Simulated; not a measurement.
The system is LaN.

```
La N
1.0
     4.45848    0.00000    0.00000
     0.00000    4.45848    0.00000
     0.00000    0.00000    3.75611
La N
2 2
Direct
  0.00000 0.50000 0.73851
  0.50000 0.00000 0.26149
  0.00000 0.00000 0.00000
  0.50000 0.50000 0.00000
```

The cell comes from a database or a generator and needn't be the stable form of this composition.

Base run:

```yaml
Program: an electronic-structure code
Functional: r2SCAN
Potentials_or_basis: all-electron LAPW, scalar-relativistic
Cutoff: 232 eV (chosen from the basis error)
Basis_error_allowed: 0.002 eV/atom
k_mesh: 6 × 6 × 7
Occupations: fermi-dirac, width 0.05 eV
Spin: no spin polarisation
```

Its results: band gap on the k mesh 2.01 eV, indirect (least direct gap 2.29 eV); pressure -0.9 GPa; largest force 0.025 eV/Å.

Question: The run is repeated on the same cell with these changes: functional from r2SCAN to PBE. What comes out?

Answer: Band gap on the k mesh 1.69 eV, indirect (least direct gap 1.96 eV); pressure 0.0 GPa; largest force 0.020 eV/Å.

r2SCAN gives the wider gap, since meta-GGAs in the generalised Kohn-Sham scheme recover part of the derivative discontinuity.

Caveats: spin-orbit coupling is left out, which moves the levels of the heavy elements.

Wall-clock times with 4 atoms in the input: PBE band structure, 12 s; r2SCAN band structure, 13 s. They ran on 4 threads of AMD EPYC 7B13 (Zen 3). Launch command: `dft run input.yaml --threads 4 --pin off --max-ram 12288MiB --backend cpu --events-out ev --progress --plain --runs-dir out`. This isn't a like-for-like benchmark. The hosts were shared, and the program was a development build.
